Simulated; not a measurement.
# Does relaxation matter for the field gradients of Cu2O with Mg replacing Cu?

Start: a supercell of Cu2O (cuprite type, Pn-3m) built from a structure deposited in the COD (the entry's cell lengths or inner coordinates differ somewhat from later room-temperature determinations), with all atoms left at the host's positions.

```yaml
crystal:
  lattice:
    - [8.52000, 0.00000, 0.00000]
    - [0.00000, 8.52000, 0.00000]
    - [0.00000, 0.00000, 8.52000]
  atoms:
    - { symbol: Mg, position: [0.12500, 0.12500, 0.12500] }
    - { symbol: Cu, position: [0.12500, 0.12500, 0.62500] }
    - { symbol: Cu, position: [0.12500, 0.62500, 0.12500] }
    - { symbol: Cu, position: [0.12500, 0.62500, 0.62500] }
    - { symbol: Cu, position: [0.62500, 0.12500, 0.12500] }
    - { symbol: Cu, position: [0.62500, 0.12500, 0.62500] }
    - { symbol: Cu, position: [0.62500, 0.62500, 0.12500] }
    - { symbol: Cu, position: [0.62500, 0.62500, 0.62500] }
    - { symbol: Cu, position: [0.12500, 0.37500, 0.37500] }
    - { symbol: Cu, position: [0.12500, 0.37500, 0.87500] }
    - { symbol: Cu, position: [0.12500, 0.87500, 0.37500] }
    - { symbol: Cu, position: [0.12500, 0.87500, 0.87500] }
    - { symbol: Cu, position: [0.62500, 0.37500, 0.37500] }
    - { symbol: Cu, position: [0.62500, 0.37500, 0.87500] }
    - { symbol: Cu, position: [0.62500, 0.87500, 0.37500] }
    - { symbol: Cu, position: [0.62500, 0.87500, 0.87500] }
    - { symbol: Cu, position: [0.37500, 0.37500, 0.12500] }
    - { symbol: Cu, position: [0.37500, 0.37500, 0.62500] }
    - { symbol: Cu, position: [0.37500, 0.87500, 0.12500] }
    - { symbol: Cu, position: [0.37500, 0.87500, 0.62500] }
    - { symbol: Cu, position: [0.87500, 0.37500, 0.12500] }
    - { symbol: Cu, position: [0.87500, 0.37500, 0.62500] }
    - { symbol: Cu, position: [0.87500, 0.87500, 0.12500] }
    - { symbol: Cu, position: [0.87500, 0.87500, 0.62500] }
    - { symbol: Cu, position: [0.37500, 0.12500, 0.37500] }
    - { symbol: Cu, position: [0.37500, 0.12500, 0.87500] }
    - { symbol: Cu, position: [0.37500, 0.62500, 0.37500] }
    - { symbol: Cu, position: [0.37500, 0.62500, 0.87500] }
    - { symbol: Cu, position: [0.87500, 0.12500, 0.37500] }
    - { symbol: Cu, position: [0.87500, 0.12500, 0.87500] }
    - { symbol: Cu, position: [0.87500, 0.62500, 0.37500] }
    - { symbol: Cu, position: [0.87500, 0.62500, 0.87500] }
    - { symbol: O, position: [0.00000, 0.00000, 0.00000] }
    - { symbol: O, position: [0.00000, 0.00000, 0.50000] }
    - { symbol: O, position: [0.00000, 0.50000, 0.00000] }
    - { symbol: O, position: [0.00000, 0.50000, 0.50000] }
    - { symbol: O, position: [0.50000, 0.00000, 0.00000] }
    - { symbol: O, position: [0.50000, 0.00000, 0.50000] }
    - { symbol: O, position: [0.50000, 0.50000, 0.00000] }
    - { symbol: O, position: [0.50000, 0.50000, 0.50000] }
    - { symbol: O, position: [0.25000, 0.25000, 0.25000] }
    - { symbol: O, position: [0.25000, 0.25000, 0.75000] }
    - { symbol: O, position: [0.25000, 0.75000, 0.25000] }
    - { symbol: O, position: [0.25000, 0.75000, 0.75000] }
    - { symbol: O, position: [0.75000, 0.25000, 0.25000] }
    - { symbol: O, position: [0.75000, 0.25000, 0.75000] }
    - { symbol: O, position: [0.75000, 0.75000, 0.25000] }
    - { symbol: O, position: [0.75000, 0.75000, 0.75000] }
```

Atoms are numbered from 1 in the order listed; like atoms form one site, named after its first atom.

The numbers come from a DFT calculation (PBE, plane waves and PAW, scalar-relativistic, 420 eV cutoff, Γ-centred 2×2×2 k-points, Fermi–Dirac smearing 0.01 eV, cell charge +1).

The largest force at the start is 0.61 eV/Å. Relaxing the ions at fixed cell moves them by 0.068 Å at most (atom 9, Cu) and 0.029 Å rms.

| site | atom | moved (Å) | first shell before | first shell after | V_zz before (10²¹ V/m²) | η before |
| --- | --- | --- | --- | --- | --- | --- |
| Mg | 1 | 0.000 | 2 O at 1.84 Å, angle 180° | 2 O at 1.90 Å, angle 180° | -7.36 | 0.00 |
| Cu2 | 2 | 0.000 | 2 O at 1.84 Å, angle 180° | 2 O at 1.85 Å, angle 180° | -5.42 | 0.10 |
| Cu4 | 4 | 0.000 | 2 O at 1.84 Å, angle 180° | 2 O at 1.84 Å, angle 180° | -5.36 | 0.15 |
| Cu8 | 8 | 0.000 | 2 O at 1.84 Å, angle 180° | 2 O at 1.85 Å, angle 180° | -5.31 | 0.00 |
| Cu9 | 9 | 0.068 | 2 O at 1.84 Å, angle 180° | 2 O at 1.84 Å, angle 177° | -5.42 | 0.08 |
| Cu10 | 10 | 0.007 | 2 O at 1.84 Å, angle 180° | 2 O at 1.84 Å, angle 179° | -4.90 | 0.84 |
| O33 | 33 | 0.051 | 3 Cu at 1.84 Å, 1 Mg at 1.84 Å | 3 Cu at 1.84 Å, 1 Mg at 1.90 Å | -4.60 | 0.00 |
| O34 | 34 | 0.011 | 4 Cu at 1.84 Å | 4 Cu at 1.84–1.85 Å | 0.94 | 0.27 |
| O36 | 36 | 0.010 | 4 Cu at 1.84 Å | 4 Cu at 1.84 Å | -0.16 | 0.40 |
| O40 | 40 | 0.002 | 4 Cu at 1.84 Å | 4 Cu at 1.85 Å | <0.005 | – |

Question: What are V_zz and η after the relaxation?

Answer: 

```json
{"site": "Mg", "atom": "1", "V_zz after": "-6.45", "η after": "0.00", "change of V_zz": "+0.91"}
{"site": "Cu2", "atom": "2", "V_zz after": "-5.38", "η after": "0.06", "change of V_zz": "+0.04"}
{"site": "Cu4", "atom": "4", "V_zz after": "-5.45", "η after": "0.13", "change of V_zz": "-0.09"}
{"site": "Cu8", "atom": "8", "V_zz after": "-5.23", "η after": "0.00", "change of V_zz": "+0.08"}
{"site": "Cu9", "atom": "9", "V_zz after": "-5.46", "η after": "0.07", "change of V_zz": "-0.04"}
{"site": "Cu10", "atom": "10", "V_zz after": "-5.02", "η after": "0.81", "change of V_zz": "-0.12"}
{"site": "O33", "atom": "33", "V_zz after": "-3.84", "η after": "0.00", "change of V_zz": "+0.76"}
{"site": "O34", "atom": "34", "V_zz after": "0.73", "η after": "0.36", "change of V_zz": "-0.21"}
{"site": "O36", "atom": "36", "V_zz after": "0.26", "η after": "0.75", "change of V_zz": "+0.42"}
{"site": "O40", "atom": "40", "V_zz after": "-0.25", "η after": "0.00", "change of V_zz": "-0.25"}
```

The largest change of V_zz is on Mg, from -7.36 to -6.45. In per cent, |V_zz| changes by -12 on Mg, -2 to +2 on Cu, -23 to -17 on O (all sites that start above 0.5). Where |V_zz| stays above 0.1, η moves most on O36, from 0.40 to 0.75. V_zz changes sign on O36 (same axis). The table leaves out 2 of the 12 sites, with |V_zz| up to 5.35; their tensors move by 0.09 at most along any direction. The statements above cover all sites. The host's own positions weren't relaxed first, so part of the change far from the defect can be the host's relaxation.

The defect repeats with the cell of 48 atoms, so it feels its images: sites between two images don't show the values beside a lone defect, and zeros or small values of η there can come from the images' arrangement. Cu carries a gradient in the pure host already, so the values there aren't the defect's effect alone. A uniform background compensates the cell's charge. Semilocal functionals underestimate gradients at Cu(I) with two or three neighbours, in Cu₂O by a fifth to nearly a half. With a gap of 0.5 eV on this mesh, small gradients can still move by 0.1 × 10²¹ V/m² or more as the k-mesh gets denser.
Before: The neighbours have not yet relaxed around the defect (largest force 0.61 eV/Å), so a real crystal will differ.
After: The relaxation keeps the site symmetry -3m of the start, so the impurity can't leave its site, and an angle of 180° at it is imposed, not found; a start off the site could end lower.

Of two timed runs behind this (inputs of 48 atoms), the shorter needed 34 s of wall time and the longer 81 s, on 4 threads of AMD EPYC 7B13 (Zen 3). Launch command: `dft run input.yaml --threads 4 --pin off --max-ram 8192MiB --backend cpu --events-out ev --progress --plain --runs-dir out`. The machines were shared with other jobs. The program was a development build.
